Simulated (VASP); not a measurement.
# GaP (P6_3mc) in VASP: further runs

One crystal, GaP, is run at these levels: PBE; tasks: single point, relaxation of cell and atoms.

Program: VASP 6.6.1. These are calculated values, not measurements. Logs are shortened: lines on timing, memory, paths and dates and some standing lists are left out, and cuts for length are marked.

## 1. Starting point

Symmetry: P6_3mc, No. 186, hexagonal system. The conventional cell has a = 3.881 Å, b = 3.881 Å, c = 6.394 Å, α = 90.00°, β = 90.00°, γ = 120.00°. Ga (site symmetry 3m) is surrounded by 4 P at 2.38 to 2.39 Å. P (site symmetry 3m) is surrounded by 4 Ga at 2.38 to 2.39 Å.

Measurements of this composition are mostly on another form, of space group No. 216.

## 2. Single point, PBE

INCAR reads:

```
SYSTEM = GaP
  PREC = Accurate
  ENCUT = 520
  EDIFF = 1E-7
  ISMEAR = -1
  SIGMA = 0.02
  LREAL = .FALSE.
  LASPH = .TRUE.
  NELM = 100
  ALGO = Fast
  ISIF = 2
  LWAVE = .FALSE.
  LCHARG = .TRUE.
  GGA = PE
  LELF = .TRUE.
  LVHAR = .TRUE.
  NBANDS = 26
```

KPOINTS reads:

```
regular mesh
0
G
  12 12 4
  0 0 0
```

POSCAR reads:

```
GaP
1.0
    3.8810973920      0.0000000000      0.0000000000
   -1.9405486960      3.3611289360      0.0000000000
    0.0000000000      0.0000000000      6.3938253606
Ga P
2 2
Direct
    0.6666666667      0.3333333333      0.4999503412
    0.3333333333      0.6666666667     -0.0000496588
    0.6666666667      0.3333333333      0.8740496588
    0.3333333333      0.6666666667      0.3740496588
```

Potentials or basis: VASP PAW PBE potentials, release 64 (Ga_d, P).

The run is started by

```bash
cat potpaw_PBE.64/Ga_d/POTCAR potpaw_PBE.64/P/POTCAR > POTCAR
mpirun -np 1 vasp_std > vasp.out
```

OUTCAR:

```text
SYSTEM = GaP
   PREC = Accurate
   ENCUT = 520
   EDIFF = 1E-7
   ISMEAR = -1
   LREAL = .FALSE.
   LASPH = .TRUE.
   NELM = 100
   ISIF = 2
   GGA = PE

 ion  position               nearest neighbor table
   1  0.667  0.333  0.500-   4 2.38   4 2.38   4 2.38   3 2.39
   2  0.333  0.667  1.000-   3 2.38   3 2.38   3 2.38   4 2.39
   3  0.667  0.333  0.874-   2 2.38   2 2.38   2 2.38   1 2.39
   4  0.333  0.667  0.374-   1 2.38   1 2.38   1 2.38   2 2.39

  LATTYP: Found a hexagonal cell.
 ALAT       =     3.8810973920
 C/A-ratio  =     1.6474271874

  Lattice vectors:

 A1 = (   3.8810973920,   0.0000000000,   0.0000000000)
 A2 = (  -1.9405486960,   3.3611289360,   0.0000000000)
 A3 = (   0.0000000000,   0.0000000000,   6.3938253606)

Analysis of symmetry for initial positions (statically):
=====================================================================
 Subroutine PRICEL returns:
 Original cell was already a primitive cell.

 Routine SETGRP: Setting up the symmetry group for a
 hexagonal supercell.

 Subroutine GETGRP returns: Found 12 space group operations
 (whereof  6 operations were pure point group operations)
 out of a pool of 24 trial point group operations.

The static configuration has the point symmetry C_3v.
 The point group associated with its full space group is C_6v.

Analysis of symmetry for dynamics (positions and initial velocities):
=====================================================================
 Subroutine PRICEL returns:
 Original cell was already a primitive cell.

 Routine SETGRP: Setting up the symmetry group for a
 hexagonal supercell.

 Subroutine GETGRP returns: Found 12 space group operations
 (whereof  6 operations were pure point group operations)
 out of a pool of 24 trial point group operations.

The dynamic configuration has the point symmetry C_3v.
 The point group associated with its full space group is C_6v.

 Subroutine INISYM returns: Found 12 space group operations
 (whereof  6 operations are pure point group operations),
 and found     1 'primitive' translations

----------------------------------------------------------------------------------------

                                     Primitive cell

  volume of cell :      83.4066

  direct lattice vectors                    reciprocal lattice vectors
     3.881097392  0.000000000  0.000000000     0.257659084  0.148759542  0.000000000
    -1.940548696  3.361128936  0.000000000     0.000000000  0.297519083  0.000000000
     0.000000000  0.000000000  6.393825361     0.000000000  0.000000000  0.156400894

  length of vectors
     3.881097392  3.881097392  6.393825361     0.297519083  0.297519083  0.156400894

  position of ions in fractional coordinates (direct lattice)
     0.666666667  0.333333333  0.499950341
     0.333333333  0.666666667  0.999950341
     0.666666667  0.333333333  0.874049659
     0.333333333  0.666666667  0.374049659

  ion indices of the primitive-cell ions
   primitive index   ion index
                 1           1
                 2           2
                 3           3
                 4           4

----------------------------------------------------------------------------------------

 KPOINTS: regular mesh

Automatic generation of k-mesh.
 Grid dimensions read from file:
 generate k-points for:   12   12    4

 Generating k-lattice:

  Cartesian coordinates                     Fractional coordinates (reciprocal lattice)
     0.021471590  0.012396628  0.000000000     0.083333333  0.000000000  0.000000000
     0.000000000  0.024793257  0.000000000     0.000000000  0.083333333  0.000000000
     0.000000000  0.000000000  0.039100223     0.000000000  0.000000000  0.250000000

  Length of vectors
     0.024793257  0.024793257  0.039100223

  Shift w.r.t. Gamma in fractional coordinates (k-lattice)
     0.000000000  0.000000000  0.000000000

 Subroutine IBZKPT returns following result:
 ===========================================

 Found     57 irreducible k-points:

 Following reciprocal coordinates:
            Coordinates               Weight
  0.000000  0.000000  0.000000      1.000000
  0.083333  0.000000  0.000000      6.000000
  0.166667  0.000000  0.000000      6.000000
  0.250000  0.000000  0.000000      6.000000
  0.333333 -0.000000  0.000000      6.000000
  0.416667  0.000000  0.000000      6.000000
[... 16 lines left out ...]
  0.250000  0.000000  0.250000     12.000000
  0.333333 -0.000000  0.250000     12.000000
 [... further k-points ...]
   k-points           NKPTS =     57   k-points in BZ     NKDIM =     57   number of bands    NBANDS=     26
   number of dos      NEDOS =    301   number of ions     NIONS =      4
   total plane-waves  NPLWV =  43200
   dimension x,y,z NGX =    30 NGY =   30 NGZ =   48
   dimension x,y,z NGXF=    60 NGYF=   60 NGZF=   96
   ions per type =               2   2
   NGX,Y,Z   is equivalent  to a cutoff of  12.85, 12.85, 12.48 a.u.
   NGXF,Y,Z  is equivalent  to a cutoff of  25.70, 25.70, 24.96 a.u.
 SYSTEM =  GaP
   PREC   = accura    normal or accurate (medium, high low for compatibility)
   ISTART =      0    job   : 0-new  1-cont  2-samecut
   ICHARG =      2    charge: 1-file 2-atom 10-const
   ISPIN  =      1    spin polarized calculation?
   LNONCOLLINEAR =      F non collinear calculations
   LSORBIT =      F    spin-orbit coupling
   LASPH  =      T    aspherical Exc in radial PAW
   ENCUT  =  520.0 eV  38.22 Ry    6.18 a.u.   7.22  7.22 11.89*2*pi/ulx,y,z
   NELM   =    100;   NELMIN=  2; NELMDL= -5     # of ELM steps
   EDIFF  = 0.1E-06   stopping-criterion for ELM
   LREAL  =      F    real-space projection
   EDIFFG = 0.1E-05   stopping-criterion for IOM
   NSW    =      0    number of steps for IOM
   IBRION =     -1    ionic relax: 0-MD 1-quasi-New 2-CG
   NFREE  =      0    steps in history (QN), initial steepest desc. (CG)
   ISIF   =      2    stress and relaxation
   ISYM   =      2    0-nonsym 1-usesym 2-fastsym
   POTIM  = 0.5000    time-step for ionic-motion
   TEBEG  =    0.0;   TEEND  =   0.0 temperature during run
   PSTRESS=    0.0 pullay stress
   NELECT =      36.0000    total number of electrons
   NUPDOWN=      -1.0000    fix difference up-down
   EMIN   =  10.00;   EMAX   =-10.00  energy-range for DOS
   EFERMI =   0.00;   METHOD = LEGACY
   ISMEAR =    -1;   SIGMA  =   0.02  broadening in eV -4-tet -1-fermi 0-gaus
   EFERMI_NEDOS =   21; number of points for ismear=-14 and -15
   IALGO  =     68    algorithm
   IMIX   =      4    mixing-type and parameters
     AMIX     =   0.40;   BMIX     =  1.00
     AMIX_MAG =   1.60;   BMIX_MAG =  1.00
  volume/ion in A,a.u.               =      20.85       140.71
  Fermi-wavevector in a.u.,A,eV,Ry     =   1.237206  2.337981 20.826162  1.530680
  Thomas-Fermi vector in A             =   2.371783
   LORBIT       =      0    0 simple, 1 ext, 2 COOP (PROOUT), +10 PAW based schemes
   GGA     = PE    functional components
   LHFCALC =     F    Hartree Fock is set to
   AEXX    =    0.0000 exact exchange contribution
   IVDW    =     0    specifies the selected vdW correction
   LEPSILON=     F    determine dielectric tensor
   LRPA    =     F    only Hartree local field effects (RPA)
 non-spin polarized calculation
 RMM-DIIS sequential band-by-band and
  energy-cutoff  :      520.00
  volume of cell :       83.41
 maximum number of plane-waves:      2265
 NGX is ok and might be reduce to    30
   NGX = 15   NGY = 15   NGZ = 23

 number of electron      36.0000013 magnetization

 Free energy of the ion-electron system (eV)
  ---------------------------------------------------
  ext. energy  EPLUGINS =         0.00000000
  ---------------------------------------------------
  free energy    TOTEN  =       -18.21881049 eV

  energy without entropy =      -18.21881049  energy(sigma->0) =      -18.21881049

 E-fermi :   4.8379     XC(G=0):  -9.6933

 val. band max:        4.4450316355   @ k =   0.0000   0.0000   0.0000
 cond. band min:       5.7298706817   @ k =   0.0000   0.0000   0.0000
 fundamental gap:      1.2848390462
 Fermi energy:         4.8378829670

 k-point     1 :       0.0000    0.0000    0.0000
  band No.  band energies     occupation
      1     -10.2269      2.00000
      2     -10.1542      2.00000
      3     -10.1502      2.00000
      4     -10.1502      2.00000
      5     -10.1371      2.00000
      6     -10.1371      2.00000
[... 18 lines left out ...]
     25       9.9341      0.00000
     26      12.3885      0.00000

 k-point     2 :       0.0833    0.0000    0.0000
  band No.  band energies     occupation
      1     -10.2289      2.00000
      2     -10.1566      2.00000
      3     -10.1517      2.00000
      4     -10.1482      2.00000
      5     -10.1348      2.00000
      6     -10.1346      2.00000
[... 18 lines left out ...]
     25      10.2074      0.00000
     26      11.8071      0.00000

 k-point     3 :       0.1667    0.0000    0.0000
  band No.  band energies     occupation
      1     -10.2344      2.00000
      2     -10.1719      2.00000
      3     -10.1470      2.00000
      4     -10.1430      2.00000
      5     -10.1281      2.00000
      6     -10.1278      2.00000
[... 18 lines left out ...]
     25      10.9405      0.00000
     26      10.9726      0.00000

 k-point     4 :       0.2500    0.0000    0.0000
  band No.  band energies     occupation
      1     -10.2423      2.00000
      2     -10.1918      2.00000
      3     -10.1409      2.00000
      4     -10.1371      2.00000
      5     -10.1189      2.00000
      6     -10.1185      2.00000
[... 18 lines left out ...]
     25      11.5384      0.00000
     26      12.0564      0.00000

 k-point     5 :       0.3333   -0.0000    0.0000
  band No.  band energies     occupation
      1     -10.2501      2.00000
      2     -10.2108      2.00000
      3     -10.1354      2.00000
      4     -10.1326      2.00000
      5     -10.1105      2.00000
      6     -10.1090      2.00000
[... 18 lines left out ...]
     25      11.9250      0.00000
     26      12.9572      0.00000

 k-point     6 :       0.4167    0.0000    0.0000
  band No.  band energies     occupation
      1     -10.2555      2.00000
      2     -10.2245      2.00000
      3     -10.1317      2.00000
      4     -10.1302      2.00000
      5     -10.1048      2.00000
      6     -10.1020      2.00000
[... 427 lines left out ...]
 k-point    21 :       0.0833    0.0000    0.2500
  band No.  band energies     occupation
      1     -10.2191      2.00000
      2     -10.1698      2.00000
      3     -10.1474      2.00000
      4     -10.1466      2.00000
      5     -10.1371      2.00000
      6     -10.1369      2.00000
[... 18 lines left out ...]
     25       9.8215      0.00000
     26      12.3835      0.00000

 k-point    22 :       0.1667    0.0000    0.2500
  band No.  band energies     occupation
      1     -10.2258      2.00000
      2     -10.1824      2.00000
      3     -10.1432      2.00000
      4     -10.1410      2.00000
      5     -10.1306      2.00000
      6     -10.1302      2.00000
[... 18 lines left out ...]
     25      10.5256      0.00000
     26      11.7113      0.00000

 k-point    23 :       0.2500    0.0000    0.2500
  band No.  band energies     occupation
      1     -10.2350      2.00000
      2     -10.1995      2.00000
      3     -10.1377      2.00000
      4     -10.1343      2.00000
      5     -10.1221      2.00000
      6     -10.1214      2.00000
[... 18 lines left out ...]
     25      11.4806      0.00000
     26      11.7256      0.00000

 k-point    24 :       0.3333   -0.0000    0.2500
  band No.  band energies     occupation
      1     -10.2441      2.00000
      2     -10.2163      2.00000
      3     -10.1328      2.00000
      4     -10.1289      2.00000
      5     -10.1146      2.00000
      6     -10.1133      2.00000
[... 18 lines left out ...]
     25      12.3983      0.00000
     26      12.8838      0.00000

 [... further k-points ...]

------------------------ aborting loop because EDIFF is reached ----------------------------------------

  FORCE on cell =-STRESS in cart. coord.  units (eV):
  Direction    XX          YY          ZZ          XY          YZ          ZX
  --------------------------------------------------------------------------------------
  -------------------------------------------------------------------------------------
  Total       -0.0071267     -0.0071267     -0.0008995      0.0000000     -0.0000000     -0.0000000
  in kB       -0.1368988     -0.1368988     -0.0172778      0.0000000     -0.0000000     -0.0000000
  external PRESSURE =      -0.0970251 kB  Pullay stress =       0.0000000 kB

 VOLUME and BASIS-vectors are now :
 -----------------------------------------------------------------------------
  energy-cutoff  :      520.00
  volume of cell :       83.41
      direct lattice vectors                 reciprocal lattice vectors
     3.881097392  0.000000000  0.000000000     0.257659084  0.148759542  0.000000000
    -1.940548696  3.361128936  0.000000000     0.000000000  0.297519083  0.000000000
     0.000000000  0.000000000  6.393825361     0.000000000  0.000000000  0.156400894

 POSITION                                       TOTAL-FORCE (eV/Angst)
 -----------------------------------------------------------------------------------
      1.94055      1.12038      3.19660        -0.000000      0.000000     -0.000157
     -0.00000      2.24075      6.39351         0.000000     -0.000000     -0.000157
      1.94055      1.12038      5.58852         0.000000     -0.000000      0.000157
     -0.00000      2.24075      2.39161        -0.000000      0.000000      0.000157
 -----------------------------------------------------------------------------------
    total drift:                               -0.000000     -0.000000     -0.000228

  FREE ENERGIE OF THE ION-ELECTRON SYSTEM (eV)
  ---------------------------------------------------
  free  energy   TOTEN  =       -18.2188104927 eV

  energy  without entropy=      -18.2188104927  energy(sigma->0) =      -18.21881049
```

Wall time 64 s (1 thread of Intel Xeon 6975P-C (Granite Rapids), shared host); peak memory 0.26 GiB.

What came out:

* Free energy: -18.2188 eV
* Pressure: 0.0 GPa
* Band gap on the k mesh: 1.28 eV, direct

## 3. Relaxation of cell and atoms, PBE

This run uses another cell than the first one, of 20.24 Å³/atom, 0.970 times its volume.

INCAR reads:

```
SYSTEM = GaP
PREC = Accurate ; ENCUT = 600
EDIFF = 1E-6 ; ISMEAR = -1
SIGMA = 0.02 ; LREAL = .False.
LASPH = .True. ; NELM = 100
ALGO = Fast ; ISIF = 3
LWAVE = .False. ; LCHARG = .False.
GGA = PE ; IBRION = 2
NSW = 80 ; EDIFFG = -0.005
```

KPOINTS reads:

```
regular mesh
0
Gamma
  12 12 4
  0 0 0
```

POSCAR reads:

```
GaP
1.0
    3.8417188846      0.0000000000      0.0000000000
   -1.9208594423      3.3270261483      0.0000000000
    0.0000000000      0.0000000000      6.3329327300
Ga P
2 2
Direct
    0.6666666700      0.3333333300      0.5000544900
    0.3333333300      0.6666666700      0.0000544900
    0.6666666700      0.3333333300      0.8739455100
    0.3333333300      0.6666666700      0.3739455100
```

Potentials or basis: VASP PAW PBE potentials, release 64 (Ga_d, P).

The run is started by

```bash
cat potpaw_PBE.64/Ga_d/POTCAR potpaw_PBE.64/P/POTCAR > POTCAR
mpirun -np 1 vasp_std > vasp.out
```

It took 4.1 min on 1 thread of Intel Xeon 6975P-C (Granite Rapids), shared host; peak memory 0.31 GiB.

The run converged. Its results:

* Free energy: -18.2182 eV
* Relaxed volume: 20.85 Å³/atom
* Relaxed cell: a = 3.881 Å, b = 3.881 Å, c = 6.395 Å, α = 90.00°, β = 90.00°, γ = 120.00°
* Space group after relaxing (to 0.05 Å): P6_3mc (No. 186)
* Energy gained by relaxing: 4.6 meV/atom
* Ionic steps: 12
* Pressure after relaxing: 0.0 GPa
* Band gap on the k mesh: 1.29 eV, direct

The path:
```
step  energy change (eV)  largest force (eV/Å)  pressure (GPa)  volume (Å³)
   1              0.0000                0.0020            2.55        80.94
   2             -0.0133                0.0152           -1.12        84.78
   3             -0.0184                0.0090            0.02        83.38
   4             -0.0184                0.0094           -0.07        83.43
   5             -0.0184                0.0001            0.24        83.33
   6             -0.0184                0.0078           -0.07        83.37
   7             -0.0184                0.0016            0.12        83.36
   8             -0.0184                0.0068            0.01        83.37
   9             -0.0184                0.0050            0.04        83.37
  10             -0.0184                0.0006           -0.11        83.42
  11             -0.0184                0.0081            0.07        83.39
  12             -0.0184                0.0015            0.00        83.41
```

Final structure:
```
Ga P
1.0
     3.88060    0.00000    0.00000
    -1.94030    3.36070    0.00000
     0.00000    0.00000    6.39544
Ga P
2 2
Cartesian
  1.9403 1.1202 3.1977
  0.0000 2.2405 0.0000
  1.9403 1.1202 5.5896
  0.0000 2.2405 2.3919
```

Levels at points of the mesh, in eV from the valence-band top:
```csv
k point,band 14,band 15,band 16,band 17,band 18,band 19,band 20,band 21,band 22
"(0.00, 0.00, 0.00)",-1.19,-1.19,-0.17,0.00,0.00,1.29,1.60,3.67,3.67
"(0.50, 0.00, 0.00)",-5.57,-4.05,-2.64,-2.36,-1.16,1.56,2.79,3.81,4.65
"(0.00, 0.00, 0.50)",-3.95,-0.67,-0.67,-0.67,-0.67,2.04,2.04,4.42,4.42
"(0.50, 0.00, 0.50)",-6.56,-2.10,-2.10,-2.02,-2.02,1.67,1.67,3.08,3.08
```

A k mesh can miss the band edges. PBE gaps usually lie below the measured ones, often by a third to a half.
